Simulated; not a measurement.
Which way does AlAs + YP ⇌ AlP + YAs run?

Plane-wave DFT with scalar-relativistic PAW potentials, cutoff 420 eV, Γ-centred meshes chosen by cell and gap, Gaussian smearing with energies taken to zero width. Every cell was relaxed (cell and atoms) in a run of its own, within the symmetry of its start. Functional: PBE.

Total energies hold large constants for each element; a whole number of eV per atom of each element is taken off below, which cancels in a balanced reaction.

| compound | lowest structure computed | structures tried | V (Å³/atom) | gap on mesh (eV) | E (eV per formula unit, common shift removed) |
| --- | --- | --- | --- | --- | --- |
| AlAs | F-43m | 7 | 23.49 | 1.50 | -0.6144 |
| YP | Fm-3m | 2 | 22.79 | 0.00 | -2.6854 |
| AlP | F-43m | 5 | 20.88 | 1.63 | -0.4433 |
| YAs | Fm-3m | 6 | 24.71 | 0.00 | -2.9449 |

Problem. Work out the reaction energy at 0 K.

Solution. ΔE = E(AlP) + E(YAs) − E(AlAs) − E(YP) = -0.088 eV, or -8.5 kJ per mole of reaction (-22.1 meV/atom). The right side is lower: Al takes P and Y takes As. All four are computed as solids; where they are solids at ordinary conditions entropy changes little. A lower structure that wasn't tried would shift the value, and mixed crystals may lie lower than either side.

Run times: 4 timed runs behind this (PBE cell relaxation; inputs of 2 atoms) took 3.9 to 34 s of wall time each, on 1 to 4 threads of various Arm Neoverse and Intel Xeon processors. Launch command of the longest: `dft run input.yaml --threads 1 --pin off --max-ram 2560MiB --backend cpu --events-out ev --progress --plain --runs-dir out`. The hosts were shared, so the times are rough. The program was a development build.
